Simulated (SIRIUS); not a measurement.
# YbAs (Fm-3m) in SIRIUS: equation of state

How stiff is YbAs in PBEsol, and what volume does it want? The cell is scaled to several volumes.

All numbers are computed with SIRIUS 7.12.0; they aren't measurements. Logs are shortened: lines on timing, memory, paths and dates and some standing lists are left out, and cuts for length are marked. The log counts tension as positive stress, the text compression.

## Step 1: The structure

The structure is cubic, space group Fm-3m (No. 225). Conventional cell: a = 5.698 Å, b = 5.698 Å, c = 5.698 Å, α = 90.00°, β = 90.00°, γ = 90.00°. Around Yb (site symmetry m-3m) lie 6 As at 2.85 Å. As (site symmetry m-3m) is surrounded by 6 Yb at 2.85 Å.

## Step 2: Equation of state, PBEsol, collinear spin, ferromagnetic start, 21.74 Å³/atom (volume scaled by 0.94)

sirius.json reads:

```json
{
  "control": {
    "processing_unit": "cpu",
    "std_evp_solver_name": "lapack",
    "gen_evp_solver_name": "lapack",
    "verbosity": 2,
    "print_forces": false,
    "ortho_rf": true,
    "use_second_variation": true,
    "rmt_max": 3.0,
    "num_bands_to_print": 24,
    "save_wf": true
  },
  "parameters": {
    "electronic_structure_method": "full_potential_lapwlo",
    "xc_functionals": ["XC_GGA_X_PBE_SOL", "XC_GGA_C_PBE_SOL"],
    "core_relativity": "dirac",
    "valence_relativity": "iora",
    "num_fv_states": 39,
    "smearing": "fermi_dirac",
    "smearing_width": 0.0018374661,
    "pw_cutoff": 20,
    "gk_cutoff": 3.51,
    "lmax_apw": 11,
    "lmax_rho": 8,
    "lmax_pot": 8,
    "num_mag_dims": 1,
    "auto_rmt": 0,
    "ngridk": [8, 8, 8],
    "shiftk": [0, 0, 0],
    "num_dft_iter": 80,
    "energy_tol": 1e-07,
    "density_tol": 1e-05,
    "use_symmetry": true
  },
  "settings": {"tol_ne": 1e-10},
  "iterative_solver": {"type": "exact"},
  "mixer": {"type": "anderson", "beta": 0.2, "max_history": 12},
  "unit_cell": {
    "lattice_vectors": [[0.0, 5.2739248142, 5.2739248142], [5.2739248142, 0.0, 5.2739248142], [5.2739248142, 5.2739248142, 0.0]],
    "atom_types": ["As", "Yb"],
    "atom_files": {"As": "As.json", "Yb": "Yb.json"},
    "atoms": {"As": [[0.5, 0.5, 0.5, 0.0, 0.0, 0.0]], "Yb": [[0.0, 0.0, 0.0, 0.0, 0.0, 1.0]]}
  }
}
```

As.json reads:

```json
{
  "name": "arsenic",
  "symbol": "As",
  "number": 33,
  "mass": 74.9216,
  "rmin": 1e-06,
  "rmt": 2.4,
  "nrmt": 800,
  "rinf": 15.07,
  "core": "1s2s2p",
  "valence": [
    {"basis": [{"enu": 0.05, "dme": 0, "n": 0, "auto": 0}, {"enu": 0.05, "dme": 1, "n": 0, "auto": 0}]},
    {"l": 0, "n": 1, "basis": [{"enu": 0.0286, "dme": 0, "n": 0, "auto": 0}]},
    {"l": 1, "n": 2, "basis": [{"enu": 0.15, "dme": 0, "n": 0, "auto": 0}]},
    {"l": 2, "n": 3, "basis": [{"enu": 0.15, "dme": 0, "n": 0, "auto": 0}]},
    {"l": 3, "n": 4, "basis": [{"enu": 0.15, "dme": 0, "n": 0, "auto": 0}]}
  ],
  "lo": [
    {
      "l": 0,
      "basis": [{"enu": 0.0286, "dme": 0, "n": 0, "auto": 0}, {"enu": 0.0286, "dme": 1, "n": 0, "auto": 0}]
    },
    {
      "l": 0,
      "basis": [{"enu": 0.0286, "dme": 1, "n": 0, "auto": 0}, {"enu": 0.0286, "dme": 2, "n": 0, "auto": 0}]
    },
    {
      "l": 0,
      "basis": [{"enu": -6.6008, "dme": 0, "n": 3, "auto": 1}, {"enu": -6.6008, "dme": 1, "n": 3, "auto": 1}]
    },
    {
      "l": 0,
      "basis": [{"enu": 0.0286, "dme": 0, "n": 0, "auto": 0}, {"enu": 2.1119, "dme": 0, "n": 0, "auto": 0}]
    },
    {"l": 1, "basis": [{"enu": 0.15, "dme": 0, "n": 0, "auto": 0}, {"enu": 0.15, "dme": 1, "n": 0, "auto": 0}]},
    {
      "l": 1,
      "basis": [{"enu": -4.5509, "dme": 0, "n": 3, "auto": 1}, {"enu": -4.5509, "dme": 1, "n": 3, "auto": 1}]
    },
    {
      "l": 1,
      "basis": [{"enu": -4.5509, "dme": 1, "n": 3, "auto": 1}, {"enu": 0.15, "dme": 0, "n": 0, "auto": 0}]
    },
    {"l": 1, "basis": [{"enu": 0.15, "dme": 0, "n": 0, "auto": 0}, {"enu": 3.3444, "dme": 0, "n": 0, "auto": 0}]},
    {"l": 2, "basis": [{"enu": 0.15, "dme": 0, "n": 0, "auto": 0}, {"enu": 0.15, "dme": 1, "n": 0, "auto": 0}]},
    {
      "l": 2,
      "basis": [{"enu": -1.1585, "dme": 0, "n": 3, "auto": 1}, {"enu": -1.1585, "dme": 1, "n": 3, "auto": 1}]
    },
    {
      "l": 2,
      "basis": [{"enu": -1.1585, "dme": 1, "n": 3, "auto": 1}, {"enu": 0.15, "dme": 0, "n": 0, "auto": 0}]
    },
    {"l": 2, "basis": [{"enu": 0.15, "dme": 0, "n": 0, "auto": 0}, {"enu": 3.7611, "dme": 0, "n": 0, "auto": 0}]},
    {"l": 3, "basis": [{"enu": 0.15, "dme": 0, "n": 0, "auto": 0}, {"enu": 0.15, "dme": 1, "n": 0, "auto": 0}]},
    {"l": 3, "basis": [{"enu": 0.15, "dme": 0, "n": 0, "auto": 0}, {"enu": 3.1708, "dme": 0, "n": 0, "auto": 0}]}
  ],
  "free_atom": [... radial grid and density of the free atom, the start of the SCF ...]
}
```

Yb.json reads:

```json
{
  "name": "ytterbium",
  "symbol": "Yb",
  "number": 70,
  "mass": 173.054,
  "rmin": 1e-06,
  "rmt": 2.65,
  "nrmt": 800,
  "rinf": 17.71,
  "core": "1s2s2p3s3p3d4s4p4d",
  "valence": [
    {"basis": [{"enu": 0.05, "dme": 0, "n": 0, "auto": 0}, {"enu": 0.05, "dme": 1, "n": 0, "auto": 0}]},
    {"l": 0, "n": 1, "basis": [{"enu": 0.15, "dme": 0, "n": 0, "auto": 0}]},
    {"l": 1, "n": 2, "basis": [{"enu": 0.15, "dme": 0, "n": 0, "auto": 0}]},
    {"l": 2, "n": 3, "basis": [{"enu": 0.15, "dme": 0, "n": 0, "auto": 0}]},
    {"l": 3, "n": 4, "basis": [{"enu": 0.15, "dme": 0, "n": 0, "auto": 0}]},
    {"l": 4, "n": 5, "basis": [{"enu": 0.15, "dme": 0, "n": 0, "auto": 0}]}
  ],
  "lo": [
    {"l": 0, "basis": [{"enu": 0.15, "dme": 0, "n": 0, "auto": 0}, {"enu": 0.15, "dme": 1, "n": 0, "auto": 0}]},
    {
      "l": 0,
      "basis": [{"enu": -1.7404, "dme": 0, "n": 5, "auto": 1}, {"enu": -1.7404, "dme": 1, "n": 5, "auto": 1}]
    },
    {
      "l": 0,
      "basis": [{"enu": -1.7404, "dme": 1, "n": 5, "auto": 1}, {"enu": 0.15, "dme": 0, "n": 0, "auto": 0}]
    },
    {"l": 0, "basis": [{"enu": 0.15, "dme": 0, "n": 0, "auto": 0}, {"enu": 2.4284, "dme": 0, "n": 0, "auto": 0}]},
    {"l": 1, "basis": [{"enu": 0.15, "dme": 0, "n": 0, "auto": 0}, {"enu": 0.15, "dme": 1, "n": 0, "auto": 0}]},
    {
      "l": 1,
      "basis": [{"enu": -0.7366, "dme": 0, "n": 5, "auto": 1}, {"enu": -0.7366, "dme": 1, "n": 5, "auto": 1}]
    },
    {
      "l": 1,
      "basis": [{"enu": -0.7366, "dme": 1, "n": 5, "auto": 1}, {"enu": 0.15, "dme": 0, "n": 0, "auto": 0}]
    },
    {"l": 1, "basis": [{"enu": 0.15, "dme": 0, "n": 0, "auto": 0}, {"enu": 2.7701, "dme": 0, "n": 0, "auto": 0}]},
    {"l": 2, "basis": [{"enu": 0.15, "dme": 0, "n": 0, "auto": 0}, {"enu": 0.15, "dme": 1, "n": 0, "auto": 0}]},
    {"l": 2, "basis": [{"enu": 0.15, "dme": 1, "n": 0, "auto": 0}, {"enu": 0.15, "dme": 2, "n": 0, "auto": 0}]},
    {"l": 2, "basis": [{"enu": 0.15, "dme": 0, "n": 0, "auto": 0}, {"enu": 2.3714, "dme": 0, "n": 0, "auto": 0}]},
    {"l": 3, "basis": [{"enu": 0.15, "dme": 0, "n": 0, "auto": 0}, {"enu": 0.15, "dme": 1, "n": 0, "auto": 0}]},
    {"l": 3, "basis": [{"enu": 0.15, "dme": 1, "n": 0, "auto": 0}, {"enu": 0.15, "dme": 2, "n": 0, "auto": 0}]},
    {"l": 3, "basis": [{"enu": 0.15, "dme": 0, "n": 0, "auto": 0}, {"enu": 2.6278, "dme": 0, "n": 0, "auto": 0}]},
    {"l": 4, "basis": [{"enu": 0.15, "dme": 0, "n": 0, "auto": 0}, {"enu": 0.15, "dme": 1, "n": 0, "auto": 0}]},
    {"l": 4, "basis": [{"enu": 0.15, "dme": 0, "n": 0, "auto": 0}, {"enu": 2.8841, "dme": 0, "n": 0, "auto": 0}]}
  ],
  "free_atom": [... radial grid and density of the free atom, the start of the SCF ...]
}
```

sirius_start.json reads:

```json
{
  "control": {
    "processing_unit": "cpu",
    "std_evp_solver_name": "lapack",
    "gen_evp_solver_name": "lapack",
    "verbosity": 1,
    "print_forces": false,
    "ortho_rf": true,
    "use_second_variation": true,
    "rmt_max": 3.0,
    "num_bands_to_print": 24,
    "save_wf": false
  },
  "parameters": {
    "electronic_structure_method": "full_potential_lapwlo",
    "xc_functionals": ["XC_LDA_X", "XC_LDA_C_PW"],
    "core_relativity": "dirac",
    "valence_relativity": "iora",
    "num_fv_states": 39,
    "smearing": "fermi_dirac",
    "smearing_width": 0.0055123983,
    "pw_cutoff": 20,
    "gk_cutoff": 2.81,
    "lmax_apw": 11,
    "lmax_rho": 8,
    "lmax_pot": 8,
    "num_mag_dims": 1,
    "auto_rmt": 0,
    "ngridk": [3, 3, 3],
    "shiftk": [0, 0, 0],
    "num_dft_iter": 30,
    "energy_tol": 0.01,
    "density_tol": 0.05,
    "use_symmetry": true
  },
  "settings": {"tol_ne": 1e-10},
  "iterative_solver": {"type": "exact"},
  "mixer": {"type": "anderson", "beta": 0.2, "max_history": 12},
  "unit_cell": {
    "lattice_vectors": [[0.0, 5.2739248142, 5.2739248142], [5.2739248142, 0.0, 5.2739248142], [5.2739248142, 5.2739248142, 0.0]],
    "atom_types": ["As", "Yb"],
    "atom_files": {"As": "As.json", "Yb": "Yb.json"},
    "atoms": {"As": [[0.5, 0.5, 0.5, 0.0, 0.0, 0.0]], "Yb": [[0.0, 0.0, 0.0, 0.0, 0.0, 1.0]]}
  }
}
```

Potentials or basis: all-electron FP-LAPW, apw+lo standard.

Run with:

```
$ OMP_NUM_THREADS=1 sirius.scf --input=sirius_start.json --output=start.json
$ OMP_NUM_THREADS=1 sirius.scf --input=sirius.json --output=output.json --task=1
```

What it wrote:

```text
[info] SIRIUS version : 7.12.0
[info] number of MPI ranks           : 1
[info] MPI grid                      : 1 1
[info] maximum number of OMP threads : 1
[fft] FFT context for density and potential
[fft] =====================================
[fft]   plane wave cutoff                     : 20
[fft]   grid size                             : 50 50 50   total : 125000
[fft]   grid limits                           : -24 25   -24 25   -24 25
[fft]   number of G-vectors within the cutoff : 39597
[fft]   number of G-shells                    : 1053
[fft] FFT context for coarse grid
[fft] =====================================
[fft]   plane wave cutoff                     : 7.02
[fft]   grid size                             : 20 20 20   total : 8000
[fft]   grid limits                           : -9 10   -9 10   -9 10
[fft]   number of G-vectors within the cutoff : 1687
[fft]   number of G-shells                    : 67
[unit cell] lattice vectors
[unit cell]   a1 :       0.0000000000      5.2739248142      5.2739248142
[unit cell]   a2 :       5.2739248142      0.0000000000      5.2739248142
[unit cell]   a3 :       5.2739248142      5.2739248142      0.0000000000
[unit cell] reciprocal lattice vectors
[unit cell]   b1 :      -0.5956840047      0.5956840047      0.5956840047
[unit cell]   b2 :       0.5956840047     -0.5956840047      0.5956840047
[unit cell]   b3 :       0.5956840047      0.5956840047     -0.5956840047
[unit cell] unit cell volume :       293.38087403 [a.u.^3]
[unit cell] 1/sqrt(omega)    :         0.05838269
[unit cell] MT volume        :       135.85765071 (46.31%)
[unit cell] IT volume        :       157.52322333 (53.69%)
[unit cell] number of atom types : 2
[unit cell] type id : 0 symbol : As mt_radius :   2.400000 num_atoms : 1
[... 419 lines left out ...]
[diagonalize] ik:   27   -6.507196   -4.433003   -4.433003   -4.433003   -1.657315   -1.024915   -1.024877   -1.024296   -1.024231   -1.024214   -0.638319   -0.635195   -0.634627   -0.125714    0.140743    0.167610    0.172441    0.189511    0.190190    0.190305    0.190488    0.192940    0.198443    0.207784
[diagonalize]            -6.507200   -4.433008   -4.433007   -4.433007   -1.657140   -1.024922   -1.024884   -1.024303   -1.024238   -1.024221   -0.638212   -0.635086   -0.634519   -0.125761    0.140723    0.167731    0.172562    0.189936    0.190568    0.190712    0.190903    0.193258    0.198682    0.208022
[diagonalize] ik:   28   -6.507196   -4.433003   -4.433003   -4.433003   -1.657313   -1.024948   -1.024866   -1.024261   -1.024261   -1.024206   -0.636753   -0.636753   -0.634702   -0.119626    0.148038    0.153110    0.153110    0.189728    0.189728    0.190673    0.190692    0.190692    0.192939    0.197641
[diagonalize]            -6.507200   -4.433007   -4.433007   -4.433007   -1.657138   -1.024955   -1.024873   -1.024268   -1.024268   -1.024213   -0.636646   -0.636646   -0.634594   -0.119671    0.148046    0.153098    0.153098    0.190151    0.190151    0.191061    0.191061    0.191103    0.193256    0.197978
[generate_core_charge_density] atom class : 0
[generate_core_charge_density]   n,l,k : 1 0 1  energy :        -429.76884983
[generate_core_charge_density]   n,l,k : 2 0 1  energy :         -54.10807935
[generate_core_charge_density]   n,l,k : 2 1 1  energy :         -48.30705075
[generate_core_charge_density]   n,l,k : 2 1 2  energy :         -46.96470284
[generate_core_charge_density] atom class : 1
[generate_core_charge_density]   n,l,k : 1 0 1  energy :       -2246.81904313
[... 68 lines left out ...]
[find] valence_eval_sum               :     -53.10015973
[find] core_eval_sum                  :   -9853.41073932
[find] kinetic energy                 :   17941.56481015
[find] enuc                           :  -20221.21462476
[find] <rho|V^{XC}>                   :    -490.13900599
[find] <rho|E^{XC}>                   :    -372.52786424
[find] <mag|B^{XC}>                   :      -0.00000000
[find] <rho|V^{H}>                    :  -27357.93670321
[find] smearing (-TS)                 :      -0.00108078
[find] SCF correction                 :       0.00005775
[find] Total energy                   :  -16331.14597271 (Ha),  -32662.29194542 (Ry)
[find] Free energy (E-TS)             :  -16331.14705348 (Ha),  -32662.29410697 (Ry)
[find] band gap (eV)                  :       0.00000000
[find] Efermi                         :       0.23461455
[find] iteration : 15, RMS (target) : 6.0655e-06 (1.0000e-05) , energy difference (target) : -1.9070e-08 (1.0000e-07)
[find] converged after 16 SCF iterations!
[find] Charges and magnetic moments
[find] --------------------------------------------------------------------------------
[find] atom      charge    core leakage                 moment                |moment|
[find] --------------------------------------------------------------------------------
[find]    0   31.669665    0.000000e+00  [  0.00000,   0.00000,  -0.00000]    0.000000
[find]    1   68.214763    3.134371e-06  [  0.00000,   0.00000,   0.00000]    0.000001
[find] total core leakage    : 3.13437139e-06
[find] interstitial charge   : 3.115565
[find] interstitial moment   : [  0.00000,   0.00000,  -0.00000], magnitude : 0.000000
[find] total charge          : 102.999993
[find] total moment          : [  0.00000,   0.00000,   0.00000], magnitude : 0.000001
[find] Energy
[find] --------------------------------------------------------------------------------
[find] valence_eval_sum               :     -53.10015973
[find] core_eval_sum                  :   -9853.41073932
[find] kinetic energy                 :   17941.56481015
[find] enuc                           :  -20221.21462476
[find] <rho|V^{XC}>                   :    -490.13900599
[find] <rho|E^{XC}>                   :    -372.52786424
[find] <mag|B^{XC}>                   :      -0.00000000
[find] <rho|V^{H}>                    :  -27357.93670321
[find] smearing (-TS)                 :      -0.00108078
[find] SCF correction                 :       0.00005775
[find] Total energy                   :  -16331.14597271 (Ha),  -32662.29194542 (Ry)
[find] Free energy (E-TS)             :  -16331.14705348 (Ha),  -32662.29410697 (Ry)
[find] band gap (eV)                  :       0.00000000
[find] Efermi                         :       0.23461455
```

Run time: 3.6 min. Hardware: 1 thread of Arm Neoverse V2, shared host; peak memory 0.84 GiB.

What came out:

```yaml
Free_energy: -444393.1503 eV
Band_gap_on_the_k_mesh: none (metal or under the smearing width)
Net_moment: 0.00 μB per cell
All_electrons_inside_the_program's_atomic_spheres: Yb 68.21; As 31.67 (radii As 2.4, Yb 2.65 bohr)
```

Caveat: spin-orbit coupling is left out, which moves the levels of the heavy elements; without U or exact exchange the f levels are misplaced, which can close gaps and shift moments and volumes.

(Continued in part 2 of 3.)
